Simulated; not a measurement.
SrAs2Ru2, 5 atoms in the cell. Symmetry: I4/mmm, No. 139, tetragonal system. The conventional cell has a = 4.175 Å, b = 4.175 Å, c = 11.401 Å, α = 90.00°, β = 90.00°, γ = 90.00°. Ru (site symmetry -4m2) is surrounded by 4 As at 2.42 Å. Sr (site symmetry 4/mmm) is surrounded by 8 As at 3.37 Å and 8 Ru at 3.53 Å. Around As (site symmetry 4mm) lie 4 Ru at 2.42 Å. The cell is a database's computed one.

```yaml
Program: an electronic-structure code
Task: relaxation of cell and atoms
Functional: r2SCAN
Potentials_or_basis: built-in PAW
Cutoff: "500 eV (not typed: the program's choice for these potentials)"
k_mesh: 9 × 9 × 9
Occupations: fermi-dirac, width 0.05 eV
Spin: no spin polarisation
Target_pressure: 2 GPa
Target_pressure_GPa: 2
```

Potentials or basis: built-in PAW.

Run with:

```sh
$ dft run input.yaml --threads 2 --pin off --max-ram 5632MiB --backend cpu --events-out ev --progress --plain --runs-dir out
```

Hardware: 2 threads of Arm Neoverse V2, on a shared host.

Q: Estimate the wall time of this run.

A: Run time: 2.4 min on 2 threads of Arm Neoverse V2 (shared host), peak memory 1.1 GiB. Counts: scf iterations 44, plane waves 2477, k points 75, bands 44, ion steps 7.
